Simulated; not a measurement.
# NaFeO2 (R-3m): reference runs

Reference runs on NaFeO2: the cell as given and a disturbed copy.

All numbers are computed with an electronic-structure code; they aren't measurements. Logs are shortened: lines on timing, memory, paths and dates and some standing lists are left out, and cuts for length are marked.

## Step 1: Starting point

It takes space group R-3m (No. 166, trigonal). Conventional cell: a = 3.018 Å, b = 3.018 Å, c = 16.011 Å, α = 90.00°, β = 90.00°, γ = 120.00°. Fe (site symmetry -3m) is surrounded by 6 O at 2.06 Å. Around Na (site symmetry -3m) lie 6 O at 2.35 Å. O (site symmetry 3m) has 3 Fe at 2.06 Å and 3 Na at 2.35 Å as nearest neighbours.

The cell is a database's computed one.

## Step 2: Single point, PBE, collinear spin, ferromagnetic start

Input file input.yaml:

```yaml
crystal:
  lattice:
    - [1.5090029946, 0.8712232851, 5.337054717]
    - [-1.5090029946, 0.8712232851, 5.337054717]
    - [0.0, -1.7424465703, 5.337054717]
  atoms:
    - { symbol: Fe, position: [0.5, 0.5, 0.5], spin: 3.0 }
    - { symbol: Na, position: [0.0, 0.0, 0.0] }
    - { symbol: O, position: [0.23486116, 0.23486116, 0.23486116] }
    - { symbol: O, position: [0.76513884, 0.76513884, 0.76513884] }
hamiltonian:
  xc: pbe
  pseudopotentials: { kind: paw }
magnetization:
  spin_polarized: true
kpoints:
  mp_grid: { grid: [10, 10, 10] }
scf:
  occupations: { method: fermi_dirac, width: 0.05 }
output:
  forces: true
  stress: true
  eigenvalues: true
```

Potentials or basis: built-in PAW.

The run is started by

```
$ dft run input.yaml --threads 2 --pin off --max-ram 5120MiB --backend cpu --events-out ev --progress --plain --runs-dir out
```

Standard output:

```text
Warning: RAYON_NUM_THREADS=2 ignored (pool sized by the plan → 2); use --threads N
basis.fft_grid_basis auto: the FFT boxes are laid along the combinations [[1, 0, -1], [0, 1, -1], [0, 0, 1]] of the cell's own vectors, 3.018, 3.018 and 5.614 Å long. The dense box has 24×24×40 points. Along the cell's own vectors, as sized, it would have 40×40×40, 2.78 times as many. Of the 12 symmetry operations that the crystal satisfies within crystal.symmetry.tolerance (time reversal apart; of a slab, those that keep its plane) the dense box along the cell's own vectors carries 12, and the one as laid loses 8 of those. basis.fft_grid_basis: typed keeps the cell's own vectors: state it where this run's energies or levels are differenced outside the engine with another run's, or held beside a run that keeps those vectors.
Engine: dft, aarch64-unknown-linux-gnu
Pseudopotentials: kind: paw
Pseudopotential: Fe, paw, valence charge 16, recommended cutoff 420 eV (normal), Fe.paw
Pseudopotential: Na, paw, valence charge 9, recommended cutoff 420 eV (normal), Na.paw
Pseudopotential: O, paw, valence charge 6, recommended cutoff 420 eV (normal), O.paw
Functional definition: PBE
  parameter kappa = 0.804
  parameter beta = 0.06672455060314922
  exchange = pbe_x(kappa = kappa, mu = beta*pi^2/3)
  correlation = pbe_c(beta = beta)
Crystal: 4 atoms, lattice volume = 42.099 Å³
Basis set: ecut = 420 eV, 809 PW (Γ), FFT grids on a1−a3, a2−a3, a3, exchange–correlation on 48×48×80 points (8 copies of the dense FFT grid, shifted against one another)
Bands: 24, of which v1, the nominal top of the filled ones, is band 19 counted from 1 (18 counted from 0)
Symmetry: 12 space group operations
Space group: R-3m (ITA 166), of the structure as read, at distance tolerance 3.5e-5 Å
Magnetic group: BNS 166.97 (UNI 1327), of the structure as read, at distance tolerance 3.5e-5 Å
k-points: 116 of 1000
Non-local potential: Fe, projectors of the file, l = 0: 3, l = 1: 2, l = 2: 3, l = 3: 1
Non-local potential: Na, projectors of the file, l = 0: 3, l = 1: 2, l = 2: 1
Non-local potential: O, projectors of the file, l = 0: 2, l = 1: 2, l = 2: 1
PAW form: soft (Blöchl's): semilocal exchange-correlation on the pseudo side does not see the compensation charge
PAW one-centre angular grid: Fe, 590 points (default); XC on 64 Gauss nodes
PAW one-centre angular grid: Na, 110 points (default); XC on 64 Gauss nodes
PAW one-centre angular grid: O, 110 points (default); XC on 64 Gauss nodes
Initial density: superposition of atomic densities (chi_scale 0.1, normalization cell, long waves kept (reshape's long-wave potential 0.11 eV rms))
Starting moments: Σ|m| = 3 μB on 1 of 4 sites
Initial wavefunctions: pseudopotential atomic-orbital guess
Functional: x = pbe(κ = 0.804, μ = 0.2195149727645171), c = pbe(β = 0.06672455060314922)
SCF iter   1: F=—  HF=-7102.607855 eV  |F-HF|=—  |Δ(HF+E_count)|=         —  Δρ=8.41e-2 (↑8.41e-2 ↓4.97e-2)  dr2=3.55e0  dr2_m=7.27e-1  M=3.504 μB ∫|m|=3.504 μB  β_m=0.30  ethr=3.10e-3  ⟨swp⟩=5.4  Hψ=21153  notcnv=0
Mixer restart at iter 1: flushing history
preconditioner: auto → Kerker (q_TF=auto, 2.670 Å⁻¹)  [metal: Δε(μ)=0.003 eV  Ē_g=15.574 eV  σ=0.050 eV  W_gap=0.01  n_scr=16 (ndim 8)  ℏωp=29.7 eV  f_vac=0.000  D(μ)=4.68/eV (n_scr^D=60)]
spin=Collinear: Kerker preconditioning applied to the charge; magnetization (m = ρ↑ − ρ↓) channel mixes plain (no charge-response kernel on spin).
SCF iter   2: F=—  HF=-7102.575809 eV  |F-HF|=—  |Δ(HF+E_count)|=         —  Δρ=7.33e-2 (↑7.33e-2 ↓6.93e-2)  dr2=1.09e0  dr2_m=1.75e0  M=4.337 μB ∫|m|=4.337 μB  β_m=0.30  ethr=3.10e-3  ⟨swp⟩=3.1  Hψ=12635  notcnv=0  defer=109
Mixer restart at iter 2: flushing history
SCF iter   3: F=—  HF=-7102.458572 eV  |F-HF|=—  |Δ(HF+E_count)|=   1.17e-1  Δρ=5.92e-2 (↑5.84e-2 ↓5.92e-2)  dr2=7.79e-1  dr2_m=1.22e0  M=4.539 μB ∫|m|=4.539 μB  β_m=0.50  ethr=2.94e-3  ⟨swp⟩=1.9  Hψ=7272  notcnv=0  defer=109
SCF iter   4: F=—  HF=-7102.248577 eV  |F-HF|=—  |Δ(HF+E_count)|=   2.10e-1  Δρ=1.37e-2 (↑8.94e-3 ↓1.37e-2)  dr2=2.13e-1  dr2_m=7.33e-3  M=4.800 μB ∫|m|=4.802 μB  β_m=0.54  ethr=2.10e-3  ⟨swp⟩=2.4  Hψ=9641  notcnv=0  defer=116
SCF iter   5: F=—  HF=-7102.212700 eV  |F-HF|=—  |Δ(HF+E_count)|=         —  Δρ=6.07e-3 (↑6.07e-3 ↓4.24e-3)  dr2=9.11e-2  dr2_m=3.69e-3  M=4.925 μB ∫|m|=4.929 μB  β_m=0.54  ethr=5.76e-4  ⟨swp⟩=3.0  Hψ=10860  notcnv=0  defer=116
Mixer restart at iter 5: flushing history
SCF iter   6: F=—  HF=-7102.204451 eV  |F-HF|=—  |Δ(HF+E_count)|=   8.25e-3  Δρ=4.82e-3 (↑3.36e-3 ↓4.82e-3)  dr2=4.47e-2  dr2_m=3.21e-3  M=4.906 μB ∫|m|=4.909 μB  β_m=0.66  ethr=2.46e-4  ⟨swp⟩=2.0  Hψ=6903  notcnv=0  defer=116
SCF iter   7: F=—  HF=-7102.206346 eV  |F-HF|=—  |Δ(HF+E_count)|=   1.90e-3  Δρ=3.31e-3 (↑3.31e-3 ↓2.20e-3)  dr2=1.44e-2  dr2_m=1.94e-3  M=4.876 μB ∫|m|=4.881 μB  β_m=0.73  ethr=1.21e-4  ⟨swp⟩=2.3  Hψ=9268  notcnv=0  defer=116
SCF iter   8: F=—  HF=-7102.201475 eV  |F-HF|=—  |Δ(HF+E_count)|=   4.87e-3  Δρ=1.93e-3 (↑8.53e-4 ↓1.93e-3)  dr2=2.77e-3  dr2_m=2.55e-4  M=4.845 μB ∫|m|=4.850 μB  β_m=0.82  ethr=3.88e-5  ⟨swp⟩=2.1  Hψ=8623  notcnv=0  defer=116
SCF iter   9: F=—  HF=-7102.201254 eV  |F-HF|=—  |Δ(HF+E_count)|=   2.22e-4  Δρ=1.53e-3 (↑4.85e-4 ↓1.53e-3)  dr2=1.16e-3  dr2_m=1.71e-4  M=4.851 μB ∫|m|=4.856 μB  β_m=0.81  ethr=7.48e-6  ⟨swp⟩=2.1  Hψ=10579  notcnv=0  defer=116
SCF iter  10: F=—  HF=-7102.201422 eV  |F-HF|=—  |Δ(HF+E_count)|=   1.68e-4  Δρ=1.03e-3 (↑2.87e-4 ↓1.03e-3)  dr2=6.12e-4  dr2_m=9.26e-5  M=4.854 μB ∫|m|=4.859 μB  β_m=0.91  ethr=3.13e-6  ⟨swp⟩=2.1  Hψ=7168  notcnv=0  defer=116
SCF iter  11: F=—  HF=-7102.201490 eV  |F-HF|=—  |Δ(HF+E_count)|=   6.79e-5  Δρ=9.04e-5 (↑9.04e-5 ↓8.81e-5)  dr2=2.03e-5  dr2_m=1.19e-6  M=4.854 μB ∫|m|=4.860 μB  β_m=0.92  ethr=1.65e-6  ⟨swp⟩=2.1  Hψ=7387  notcnv=0  defer=116
SCF iter  12: F=—  HF=-7102.201490 eV  |F-HF|=—  |Δ(HF+E_count)|=   6.23e-7  Δρ=3.78e-5 (↑3.45e-5 ↓3.78e-5)  dr2=3.27e-6  dr2_m=8.80e-8  M=4.855 μB ∫|m|=4.860 μB  β_m=0.95  ethr=5.48e-8  ⟨swp⟩=2.0  Hψ=8971  notcnv=0  defer=116
SCF iter  13: F=—  HF=-7102.201491 eV  |F-HF|=—  |Δ(HF+E_count)|=   8.98e-7  Δρ=1.87e-5 (↑1.43e-5 ↓1.87e-5)  dr2=4.33e-7  dr2_m=1.28e-8  M=4.855 μB ∫|m|=4.860 μB  β_m=0.95  ethr=8.84e-9  ⟨swp⟩=2.0  Hψ=8836  notcnv=0  defer=116
SCF iter  14: F=—  HF=-7102.201491 eV  |F-HF|=—  |Δ(HF+E_count)|=   2.62e-7  Δρ=1.15e-5 (↑5.33e-6 ↓1.15e-5)  dr2=5.62e-8  dr2_m=2.07e-8  M=4.855 μB ∫|m|=4.860 μB  β_m=0.97  ethr=1.17e-9  ⟨swp⟩=2.0  Hψ=8932  notcnv=0  defer=116
SCF iter  15: F=-7102.201491 eV  HF=-7102.201491 eV  |F-HF|=6.01e-9  |Δ(HF+E_count)|=   2.74e-8  Δρ=2.97e-6 (↑1.93e-6 ↓2.97e-6)  dr2=8.65e-9  dr2_m=1.51e-10  M=4.855 μB ∫|m|=4.860 μB  ethr=1.52e-10  ⟨swp⟩=4.7  Hψ=19051  notcnv=0
SCF 1 converged in 15 iterations: F = -7102.201491 eV  dr2 = 8.65e-9
SCF converged after 15 iterations
Magnetization: 4.8545 μB (20.9273 up, 16.0727 down)
Absolute magnetization: 4.8599 μB (∫|ρ↑−ρ↓|, with the PAW one-centre terms)
Spin contamination: 0.0105 ħ² per cell (⟨S²⟩ above its minimum at these occupations)
Per-site moments (μB) at R_I (Å): [(3.760657155738056, 0.848217481533292), (0.00935384461037175, 0.969327456083251), (0.3561082875599602, 0.8482174815332924), (0.35610828755996066, 0.848217481533292)]
Free energy (F): -7102.201491 eV
Harris-Foulkes:  -7102.201491 eV  (|F-HF|=6.01e-9)
Internal energy: -7102.187081 eV  (E = F + TS)
E sigma→0 (E₀):  -7102.194286 eV
Entropy (-TS):   -0.014410 eV (-3.603 meV/atom)
Fermi energy:    9.603873 eV
--- Per-component energies (eV) ---
  E_band       = -517.255185
  E_kinetic    = 808.762161
  E_local      = -4496.411707  (includes V_loc(G=0)·N_el)
  E_nonlocal   = 438.417058
  E_hartree    = 1764.306782
  E_xc         = -302.446477
  E_vxc        = -387.513865  (∫ρ·V_xc dr)
  E_paw        = -1946.321880  (= ΣΔE_a)
  E_vpaw       = -409.125498  (= ΣTr[D̂ρ^β])
  E_aug_tail   = 0.005456  (compensation charges beyond the density's cutoff)
  E_ewald      = -3368.498473
  E_smearing   = -0.014410  (= −TS)
  E_closure    = -0.000000  (closes the sum)
  Σ components = -7102.201491   (vs F -7102.201491, Δ=0.00e0)
--- Forces (eV/Å), atoms counted from 1 ---
  atom   1  Fe     0.00000000     0.00000000     0.00000000
  atom   2  Na     0.00000000     0.00000000     0.00000000
  atom   3  O      0.00000000    -0.00000000     0.16611008
  atom   4  O      0.00000000     0.00000000    -0.16611008
  max |Σ_I F_I| component: 2.78e-17 eV/Å
--- Stress (GPa, compression-positive) ---
        5.173597       0.000000       0.000000
        0.000000       5.173597      -0.000000
        0.000000      -0.000000       5.442203
  P = ⅓ Tr σ = 5.2631 GPa (52.631 kbar)
--- Band table (eV; the first three rows and the last of 232) ---
  k-point 0 ↑: bands = ["-81.1192", "-47.1013", "-47.0933", "-47.0933", "-41.0335", "-13.0332", "-12.8803", "-12.8803", "-9.5359", "-8.1536", "2.8503", "3.7399", "3.7399", "5.5833", "5.5833", "6.7855", "7.3215", "7.5164", "7.5164", "9.6242", "9.6242", "12.6389", "16.4274", "18.6619"]
  k-point 1 ↑: bands = ["-81.1189", "-47.1007", "-47.0974", "-47.0943", "-41.0314", "-13.0224", "-12.9079", "-12.8851", "-9.4375", "-8.1593", "2.9907", "3.6872", "3.8038", "5.4289", "5.4906", "6.6092", "7.3204", "7.4269", "7.5386", "9.3309", "9.5722", "13.1483", "16.8579", "18.7468"]
  k-point 2 ↑: bands = ["-81.1179", "-47.1083", "-47.0991", "-47.0969", "-41.0257", "-12.9956", "-12.9761", "-12.8976", "-9.1753", "-8.1716", "3.3179", "3.6474", "3.9566", "4.8386", "5.3291", "6.2947", "7.1816", "7.4269", "7.4909", "8.7778", "9.4840", "14.3200", "17.7530", "19.0189"]
  k-point 115 ↓: bands = ["-76.4063", "-42.5211", "-42.4794", "-42.4794", "-41.0250", "-13.0296", "-12.8720", "-12.8720", "-8.7152", "-7.7976", "4.6778", "5.7677", "5.7677", "6.6296", "8.0597", "8.0597", "9.7381", "9.7381", "10.4166", "12.2652", "12.2652", "15.3338", "15.5955", "18.8887"]
```

Wall time 11 s (2 threads of Arm Neoverse V1, shared host); peak memory 0.46 GiB.

What came out:

| Property | Result |
| --- | --- |
| Free energy | -7102.2015 eV |
| Pressure | 5.3 GPa |
| Largest force | 0.166 eV/Å |
| Band gap on the k mesh | none (metal or under the smearing width) |
| Net moment | 4.85 μB per cell |
| Absolute moment | 4.86 μB per cell |
| Site moments | Fe +3.76; Na +0.01; O +0.36 μB |

Forces on the atoms (eV/Å):
```
Fe   0.000  0.000  0.000
Na   0.000  0.000  0.000
O    0.000  0.000  0.166
O    0.000  0.000 -0.166
```

Stress tensor (GPa, compression positive):
```
5.17 0.00 0.00
0.00 5.17 0.00
0.00 0.00 5.44
```

Caveat: the pressure holds a Pulay correction of +0.6 GPa for the finite cutoff; a cell with one magnetic atom can't hold antiferromagnetic order, which such compounds often take; semilocal functionals often make such compounds metallic where correlation or magnetic order opens a gap, which also shifts bond lengths.

## Step 3: Single point, PBE, collinear spin, ferromagnetic start (atoms moved at random, drawn with an rms of 0.05 Å)

Input file input.yaml:

```yaml
crystal:
  lattice:
    - [1.5090029946, 0.8712232851, 5.337054717]
    - [-1.5090029946, 0.8712232851, 5.337054717]
    - [0.0, -1.7424465703, 5.337054717]
  atoms:
    - { symbol: Fe, position: [0.486086, 0.50312, 0.51078], spin: 3.0 }
    - { symbol: Na, position: [-0.008053, 0.037087, -0.032737] }
    - { symbol: O, position: [0.267076, 0.215671, 0.225629] }
    - { symbol: O, position: [0.768132, 0.778984, 0.752837] }
hamiltonian:
  xc: pbe
  pseudopotentials: { kind: paw }
magnetization:
  spin_polarized: true
kpoints:
  mp_grid: { grid: [10, 10, 10] }
scf:
  occupations: { method: fermi_dirac, width: 0.05 }
output:
  forces: true
  stress: true
  eigenvalues: true
```

Potentials or basis: built-in PAW.

The run is started by

```
$ dft run input.yaml --threads 2 --pin off --max-ram 5120MiB --backend cpu --events-out ev --progress --plain --runs-dir out
```

Standard output:

```text
Warning: RAYON_NUM_THREADS=2 ignored (pool sized by the plan → 2); use --threads N
basis.fft_grid_basis auto: the FFT boxes are laid along the combinations [[1, 0, -1], [0, 1, -1], [0, 0, 1]] of the cell's own vectors, 3.018, 3.018 and 5.614 Å long. The dense box has 24×24×40 points. Along the cell's own vectors, as sized, it would have 40×40×40, 2.78 times as many. basis.fft_grid_basis: typed keeps the cell's own vectors: state it where this run's energies or levels are differenced outside the engine with another run's, or held beside a run that keeps those vectors.
Engine: dft, aarch64-unknown-linux-gnu
Pseudopotentials: kind: paw
Pseudopotential: Fe, paw, valence charge 16, recommended cutoff 420 eV (normal), Fe.paw
Pseudopotential: Na, paw, valence charge 9, recommended cutoff 420 eV (normal), Na.paw
Pseudopotential: O, paw, valence charge 6, recommended cutoff 420 eV (normal), O.paw
Functional definition: PBE
  parameter kappa = 0.804
  parameter beta = 0.06672455060314922
  exchange = pbe_x(kappa = kappa, mu = beta*pi^2/3)
  correlation = pbe_c(beta = beta)
Crystal: 4 atoms, lattice volume = 42.099 Å³
Basis set: ecut = 420 eV, 809 PW (Γ), FFT grids on a1−a3, a2−a3, a3, exchange–correlation on 48×48×80 points (8 copies of the dense FFT grid, shifted against one another)
Bands: 24, of which v1, the nominal top of the filled ones, is band 19 counted from 1 (18 counted from 0)
Symmetry: 1 space group operations
Space group: P1 (ITA 1), of the structure as read, at distance tolerance 3.5e-5 Å
[... 42 lines left out ...]
Entropy (-TS):   -0.015710 eV (-3.928 meV/atom)
Fermi energy:    9.650640 eV
--- Per-component energies (eV) ---
  E_band       = -516.944436
  E_kinetic    = 809.192061
  E_local      = -4504.887084  (includes V_loc(G=0)·N_el)
  E_nonlocal   = 438.368756
  E_hartree    = 1768.553818
  E_xc         = -302.519540
  E_vxc        = -387.613833  (∫ρ·V_xc dr)
  E_paw        = -1946.317654  (= ΣΔE_a)
  E_vpaw       = -409.129033  (= ΣTr[D̂ρ^β])
  E_aug_tail   = 0.005603  (compensation charges beyond the density's cutoff)
  E_ewald      = -3364.543408
  E_smearing   = -0.015710  (= −TS)
  E_closure    = 0.000000  (closes the sum)
  Σ components = -7102.163157   (vs F -7102.163157, Δ=0.00e0)
--- Forces (eV/Å), atoms counted from 1 ---
  atom   1  Fe     0.12889202     0.19024475     0.15919162
  atom   2  Na     0.24018477    -0.11272524     0.20710494
  atom   3  O     -0.32191709    -0.00758770     0.02109787
  atom   4  O     -0.04716906    -0.06993231    -0.38738214
  max |Σ_I F_I| component: 1.23e-5 eV/Å
--- Stress (GPa, compression-positive) ---
        5.838719       1.333947       0.047756
        1.333947       5.651160       0.323084
        0.047756       0.323084       6.392028
  P = ⅓ Tr σ = 5.9606 GPa (59.606 kbar)
--- Band table (eV; the first three rows and the last of 1008) ---
  k-point 0 ↑: bands = ["-81.0600", "-47.0587", "-47.0407", "-47.0166", "-41.0426", "-13.0448", "-12.8950", "-12.8857", "-9.5516", "-8.1618", "2.8558", "3.7103", "3.7926", "5.5757", "5.5985", "6.8084", "7.3203", "7.5153", "7.6395", "9.5355", "9.7559", "12.6304", "16.4457", "18.6254"]
  k-point 1 ↑: bands = ["-81.0597", "-47.0589", "-47.0445", "-47.0171", "-41.0404", "-13.0340", "-12.9175", "-12.8957", "-9.4537", "-8.1671", "2.9945", "3.6946", "3.8141", "5.3704", "5.5696", "6.6284", "7.3443", "7.4445", "7.6120", "9.3049", "9.6499", "13.1361", "16.8734", "18.7129"]
  k-point 2 ↑: bands = ["-81.0586", "-47.0604", "-47.0541", "-47.0180", "-41.0348", "-13.0086", "-12.9838", "-12.9089", "-9.1932", "-8.1781", "3.3149", "3.6628", "3.9421", "4.8223", "5.4023", "6.3063", "7.2149", "7.4313", "7.5547", "8.7907", "9.5396", "14.3015", "17.7590", "18.9962"]
  k-point 503 ↓: bands = ["-76.3811", "-42.5060", "-42.4571", "-42.4454", "-41.0339", "-13.0412", "-12.8868", "-12.8768", "-8.7383", "-7.8132", "4.6657", "5.6688", "5.7819", "6.6758", "7.8894", "8.0807", "9.7947", "9.8485", "10.4495", "12.1921", "12.3501", "15.2977", "15.6033", "18.9215"]
```

It took 85 s on 2 threads of Arm Neoverse V1, shared host; peak memory 1.1 GiB.

What came out:

```yaml
Free_energy: -7102.1632 eV
Pressure: 6.0 GPa
Largest_force: 0.396 eV/Å
Band_gap_on_the_k_mesh: none (metal or under the smearing width)
Net_moment: 4.82 μB per cell
Absolute_moment: 4.82 μB per cell
Site_moments: Fe +3.70; Na +0.01; O +0.35 μB
```

Forces in eV/Å, atoms in the order of the input:
```
Fe   0.129  0.190  0.159
Na   0.240 -0.113  0.207
O   -0.322 -0.008  0.021
O   -0.047 -0.070 -0.387
```

Caveat: the pressure holds a Pulay correction of +0.6 GPa for the finite cutoff; a cell with one magnetic atom can't hold antiferromagnetic order, which such compounds often take; semilocal functionals often make such compounds metallic where correlation or magnetic order opens a gap, which also shifts bond lengths.
